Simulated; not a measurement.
The system is TiNb.

```xyz
2
Lattice="1.6410 -2.3180 0.0000 1.6410 2.3180 0.0000 0.0000 0.0000 4.6459" Properties=species:S:1:pos:R:3 pbc="T T T"
Nb    0.0000    0.0000    0.0000
Ti    1.6410    0.0000    2.3230
```

The cell comes from a database or a generator and needn't be the stable form of this composition.

A run of the program on this cell left the log below. Logs are shortened: lines on timing, memory, paths and dates and some standing lists are left out, and cuts for length are marked.

```text
Warning: RAYON_NUM_THREADS=1 ignored (pool sized by the plan → 1); use --threads N
LAPW: plane waves up to 7.726 Å⁻¹, error target 1.0e-3 eV per atom; small_component_spin mean_spin; Ti in spheres of 1.420 Å, 12 of its electrons in bands, Dirac shells []; Nb in spheres of 1.420 Å, 29 of its electrons in bands, Dirac shells [] (how accurate: hamiltonian.pseudopotentials.lapw.basis_error, Limitations)
Engine: dft, x86_64-unknown-linux-gnu
Pseudopotentials: kind: all_electron
Pseudopotential: Nb, LAPW, valence charge 29, lapw/all_electron/scalar/gaussian/Nb, Koelling and Harmon's equation, gaussian nucleus
Pseudopotential: Ti, LAPW, valence charge 12, lapw/all_electron/scalar/gaussian/Ti, Koelling and Harmon's equation, gaussian nucleus
Functional definition: PBEsol
  exchange = pbesol_x
  correlation = pbesol_c
Crystal: 2 atoms, lattice volume = 35.346 Å³
Basis set: ecut = 227.41240219256807 eV, 275 PW (Γ), exchange–correlation at level 2
Bands: 25, of which v1, the nominal top of the filled ones, is band 21 counted from 1 (20 counted from 0)
Symmetry: 8 space group operations
Space group: Cmmm (ITA 65), of the structure as read, at distance tolerance 3.3e-5 Å
k-points: 124 of 600
Non-local potential: Nb, projectors of the file, none
Non-local potential: Ti, projectors of the file, none
Initial density: superposition of atomic densities (chi_scale 0.1, normalization cell, long waves kept (reshape's long-wave potential 0.00 eV rms))
Initial wavefunctions: plane waves of lowest kinetic energy (no species holds an atomic orbital)
Functional: x = pbesol(κ = 0.804, μ = 0.12345679012345678), c = pbesol(β = 0.046)
iter 1 solved again at ethr=1.28e-2 eV; its pass at ethr=1.00e-1 eV (dr2=5.26e0 eV) is discarded
SCF iter   1: F=—  HF=-127097.583925 eV  |F-HF|=—  |Δ(HF+E_count)|=         —  Δρ=6.67e-2  dr2=5.26e0  ethr=1.28e-2  ⟨swp⟩=2.0  Hψ=19128  notcnv=0
preconditioner: auto → Kerker (q_TF=auto, 2.797 Å⁻¹)  [metal: Δε(μ)=0.004 eV  Ē_g=3.802 eV  σ=0.050 eV  W_gap=0.02  n_scr=18 (ndim 8)  ℏωp=18.7 eV  f_vac=0.000  D(μ)=3.86/eV (n_scr^D=42)]
SCF iter   2: F=—  HF=-127097.363260 eV  |F-HF|=—  |Δ(HF+E_count)|=   2.21e-1  Δρ=5.89e-2  dr2=4.68e0  ethr=1.28e-2  ⟨swp⟩=2.6  Hψ=9135  notcnv=0
iter 3 solved again at ethr=4.05e-4 eV; its pass at ethr=1.14e-2 eV (dr2=1.66e-1 eV) is discarded
SCF iter   3: F=—  HF=-127096.446027 eV  |F-HF|=—  |Δ(HF+E_count)|=   9.17e-1  Δρ=1.72e-2  dr2=1.66e-1  ethr=4.05e-4  ⟨swp⟩=2.0  Hψ=15642  notcnv=0
SCF iter   4: F=—  HF=-127096.397097 eV  |F-HF|=—  |Δ(HF+E_count)|=         —  Δρ=7.44e-3  dr2=2.04e-2  ethr=4.05e-4  ⟨swp⟩=2.0  Hψ=9956  notcnv=0
the basis was enlarged: its passes take 223.6 KiB over the memory plan, 1 of 1 planned eigensolver slots
SCF iter   5: F=—  HF=-127096.397512 eV  |F-HF|=—  |Δ(HF+E_count)|=   4.15e-4  Δρ=3.82e-3  dr2=9.56e-3  ethr=4.98e-5  ⟨swp⟩=2.0  Hψ=9576  notcnv=0
SCF iter   6: F=—  HF=-127096.396519 eV  |F-HF|=—  |Δ(HF+E_count)|=   9.93e-4  Δρ=8.80e-4  dr2=3.00e-4  ethr=2.33e-5  ⟨swp⟩=2.0  Hψ=9569  notcnv=0
SCF iter   7: F=—  HF=-127096.396612 eV  |F-HF|=—  |Δ(HF+E_count)|=   9.33e-5  Δρ=6.87e-4  dr2=6.47e-4  ethr=7.31e-7  ⟨swp⟩=2.0  Hψ=9579  notcnv=0
SCF iter   8: F=—  HF=-127096.396536 eV  |F-HF|=—  |Δ(HF+E_count)|=   7.56e-5  Δρ=7.50e-5  dr2=2.49e-6  ethr=7.31e-7  ⟨swp⟩=2.0  Hψ=9577  notcnv=0
SCF iter   9: F=—  HF=-127096.396536 eV  |F-HF|=—  |Δ(HF+E_count)|=   3.20e-7  Δρ=6.18e-5  dr2=5.37e-6  ethr=6.08e-9  ⟨swp⟩=2.6  Hψ=9676  notcnv=0
SCF iter  10: F=—  HF=-127096.396536 eV  |F-HF|=—  |Δ(HF+E_count)|=   4.04e-7  Δρ=4.06e-5  dr2=2.36e-6  ethr=6.08e-9  ⟨swp⟩=2.0  Hψ=9577  notcnv=0
SCF iter  11: F=—  HF=-127096.396535 eV  |F-HF|=—  |Δ(HF+E_count)|=   2.83e-7  Δρ=1.12e-5  dr2=1.77e-7  ethr=5.77e-9  ⟨swp⟩=2.0  Hψ=9577  notcnv=0
SCF iter  12: F=-127096.396535 eV  HF=-127096.396535 eV  |F-HF|=4.96e-9  |Δ(HF+E_count)|=   2.26e-8  Δρ=1.95e-6  dr2=4.23e-9  ethr=4.32e-10  ⟨swp⟩=2.0  Hψ=9577  notcnv=0
SCF 1 converged in 12 iterations: F = -127096.396535 eV  dr2 = 4.23e-9
NSCF: frozen V_eff on 71 k-points
SCF converged after 12 iterations
Free energy (F): -127096.396535 eV
Harris-Foulkes:  -127096.396535 eV  (|F-HF|=4.96e-9)
Internal energy: -127096.366845 eV  (E = F + TS)
E sigma→0 (E₀):  -127096.381690 eV
Entropy (-TS):   -0.029690 eV (-14.845 meV/atom)
Fermi energy:    16.682158 eV
--- Per-component energies (eV) ---
  E_band       = -3899.881677
  E_kinetic    = 130897.464083
  E_xc         = -4303.815229
  E_electrostatic = -253690.015700  (all electrons and nuclei)
  E_smearing   = -0.029690  (= −TS)
  E_closure    = 0.000000  (closes the sum)
  E_atoms      = -127078.359287  (free atoms, spherical and without spin; not in F)
  Σ components = -127096.396535   (vs F -127096.396535, Δ=0.00e0)
  Basis errors (estimates in eV, not in F): energy 1.7e-4 per atom: plane waves 1.3e-4 (6.8e-5 summed), levels above the bands 4.5e-24, relativity 1.2e-8, radial functions 4.3e-5, core shells 1.5e-7; eigenvalues (radial functions only) 1.5e-6; not estimated: angular momenta, meshes, grids; target (lapw.basis_error) 1.0e-3; muffin-tin radii Ti 1.420 Å, Nb 1.420 Å
--- Forces (eV/Å), atoms counted from 1 ---
  atom   1  Nb     0.00000000     0.00000000     0.00000000
  atom   2  Ti    -0.00000000     0.00000000     0.00000000
  max |Σ_I F_I| component: 9.86e-32 eV/Å
--- Stress (GPa, compression-positive) ---
       -6.400881       0.000000       0.000000
        0.000000      -5.668036       0.000000
        0.000000       0.000000      -5.459310
  P = ⅓ Tr σ = -5.8427 GPa (-58.427 kbar)
--- Band table (eV; the first three rows and the last of 124) ---
  k-point 0: bands = ["-325.4583", "-325.4471", "-325.4463", "-175.3178", "-175.3139", "-175.3050", "-175.3015", "-175.2932", "-39.5503", "-37.4310", "-15.9891", "-15.7116", "-15.6194", "-13.4831", "-13.0607", "-12.8496", "10.7349", "13.5022", "15.5029", "17.4102", "17.4168", "17.4306", "18.3675", "19.3902", "19.4631"]
  k-point 1: bands = ["-325.4583", "-325.4471", "-325.4463", "-175.3178", "-175.3139", "-175.3050", "-175.3015", "-175.2932", "-39.5495", "-37.4322", "-15.9683", "-15.7099", "-15.6194", "-13.5111", "-13.0635", "-12.8496", "10.9934", "13.5144", "15.5813", "17.3104", "17.3480", "17.6332", "17.8190", "19.3109", "19.4550"]
  k-point 2: bands = ["-325.4583", "-325.4471", "-325.4463", "-175.3178", "-175.3139", "-175.3050", "-175.3015", "-175.2932", "-39.5479", "-37.4346", "-15.9253", "-15.7065", "-15.6193", "-13.5687", "-13.0690", "-12.8495", "11.7014", "13.3640", "15.7784", "16.7858", "17.0317", "17.3183", "18.2533", "19.1171", "19.4402"]
  k-point 123: bands = ["-325.4583", "-325.4471", "-325.4463", "-175.3178", "-175.3139", "-175.3050", "-175.3015", "-175.2932", "-39.4382", "-37.2067", "-16.1703", "-15.9314", "-15.8004", "-14.0682", "-13.5705", "-13.3601", "13.7891", "14.6310", "15.1990", "15.8964", "17.5198", "17.8693", "18.3920", "18.6384", "20.6992"]
```

**Question.** What input gives this log?

**Answer.** Band structure with PBEsol, no spin polarisation. The files as run (others can give the same):

input.yaml
```yaml
crystal:
  lattice:
    - [1.64100443, -2.31804545, 0.0]
    - [1.64100443, 2.31804545, 0.0]
    - [0.0, 0.0, 4.64594597]
  atoms:
    - { symbol: Nb, position: [0.0, 0.0, 0.0] }
    - { symbol: Ti, position: [0.5, 0.5, 0.5] }
kpoints:
  mp_grid: { grid: [10, 10, 6] }
  band_path:
    path:
      - [0.0, 0.0, 0.0]
      - [0.3752897728, 0.3752897728, 0.0]
      - [0.0, 0.5, 0.0]
      - [0.0, 0.5, 0.5]
      - [0.3752897728, 0.3752897728, 0.5]
      - [0.0, 0.0, 0.5]
      - [0.0, 0.0, 0.0]
      - [-0.5, 0.5, 0.0]
    npoints: 10
scf:
  occupations: { method: fermi_dirac, width: 0.05 }
hamiltonian:
  xc: pbesol
  pseudopotentials: { kind: all_electron, lapw: { basis_error: 0.001 } }
output:
  forces: true
  stress: true
  eigenvalues: true
```

Potentials or basis: all-electron LAPW, scalar-relativistic.
Command:
```console
$ dft run input.yaml --threads 1 --pin off --max-ram 3072MiB --backend cpu --events-out ev --progress --plain --runs-dir out
```

Time and hardware: the PBEsol band structure behind this (2 atoms in its input) took 25 s (wall time) on one thread of Intel Xeon Platinum 8488C (Sapphire Rapids), with a peak memory of 0.54 GiB. The host was shared with other jobs. The program was a development build.
